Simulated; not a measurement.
Ti2CN: projected density of states with PBEsol+U

Crystal: Ti2CN.

```
Ti N C
1.0
     1.51362    0.87389    4.95553
    -1.51362    0.87389    4.95553
     0.00000   -1.74778    4.95553
Ti N C
2 1 1
Direct
  0.25077 0.25077 0.25077
  0.74923 0.74923 0.74923
  0.50000 0.50000 0.50000
  0.00000 0.00000 0.00000
```

The cell comes from a database or a generator and needn't be the stable form of this composition.

```yaml
Program: an electronic-structure code
Task: projected density of states
Functional: PBEsol
Potentials_or_basis: built-in PAW
Cutoff: "420 eV (not typed: the program's choice for these potentials)"
k_mesh: 10 × 10 × 10
Occupations: fermi-dirac, width 0.05 eV
Spin: no spin polarisation
Hubbard_terms: Ti d U = 3 eV
Hubbard_projectors: ortho-atomic (the default)
Double_counting: fll (the default)
```

The pressure is -2.5 GPa. The largest force is 0.017 eV/Å and the band gap on the k mesh is none (metal or under the smearing width). The density of states at the Fermi level is 1.45 states/eV per cell.

Forces in eV/Å, atoms in the order of the input:
```
Ti   0.000  0.000 -0.017
Ti   0.000  0.000  0.017
N    0.000  0.000  0.000
C    0.000  0.000  0.000
```

Stress tensor (GPa, compression positive):
```
-2.45  0.00  0.00
 0.00 -2.45  0.00
 0.00  0.00 -2.70
```

Levels at points of the mesh, in eV from the Fermi level:
| k point | band 15 | band 16 | band 17 | band 18 | band 19 | band 20 |
| --- | --- | --- | --- | --- | --- | --- |
| (0.00, 0.00, 0.00) | -0.47 | -0.47 | -0.07 | -0.05 | -0.05 | 0.80 |
| (0.00, 0.00, -0.50) | -3.85 | -2.77 | 0.07 | 0.63 | 2.42 | 2.44 |
| (0.00, -0.50, -0.50) | -2.40 | -1.98 | -1.81 | 1.82 | 2.16 | 2.17 |
| (-0.50, -0.50, -0.50) | -2.61 | -2.61 | 0.92 | 0.92 | 1.05 | 1.05 |

States per cell in windows of 1 eV (zero at the Fermi level; states under -8 eV left out):
```tsv
from (eV)	total	Ti 3d	N 2p	C 2p	Ti 4s	C 2s	N 2s
-8.0	0.08	0.02	0.03	0.01	0.01	0.00	0.00
-7.0	1.41	0.34	0.68	0.15	0.14	0.02	0.01
-6.0	2.25	0.53	1.15	0.33	0.11	0.04	0.01
-5.0	3.29	1.06	1.55	0.54	0.02	0.03	0.01
-4.0	2.67	1.12	0.26	1.18	0.02	0.01	0.02
-3.0	1.98	0.83	0.26	0.83	0.01	0.00	0.01
-2.0	0.48	0.21	0.10	0.15	0.00	0.00	0.00
-1.0	0.77	0.56	0.09	0.10	0.00	0.00	0.00
0.0	1.64	1.37	0.12	0.10	0.01	0.01	0.01
1.0	3.32	2.92	0.17	0.14	0.02	0.01	0.03
2.0	6.62	5.74	0.43	0.28	0.07	0.02	0.05
3.0	2.05	1.43	0.20	0.24	0.05	0.01	0.08
4.0	2.15	1.26	0.10	0.36	0.07	0.17	0.10
5.0	2.42	1.28	0.23	0.58	0.02	0.15	0.04
6.0	0.93	0.46	0.13	0.26	0.01	0.02	0.01
7.0	0.27	0.02	0.01	0.02	0.05	0.02	0.01
```

Eigenvalues of the final occupation matrices:
| site | spin | trace | eigenvalues |
| --- | --- | --- | --- |
| site 1 | 1 | 1.33 | 0.23 0.23 0.23 0.32 0.32 |
| site 2 | 1 | 1.33 | 0.23 0.23 0.23 0.32 0.32 |

Wall time 11 s on 2 threads of Arm Neoverse V2, with other jobs on the host, peak memory 0.62 GiB.

Caveat: the pressure holds a Pulay correction of +0.4 GPa for the finite cutoff; U without spin polarisation on a metal has little footing; the PAW data sets come from PBE, with cores solved anew for the run's functional, which leaves a small shift of forces and pressure; the density of states is complete only up to the lowest level of the last band computed.
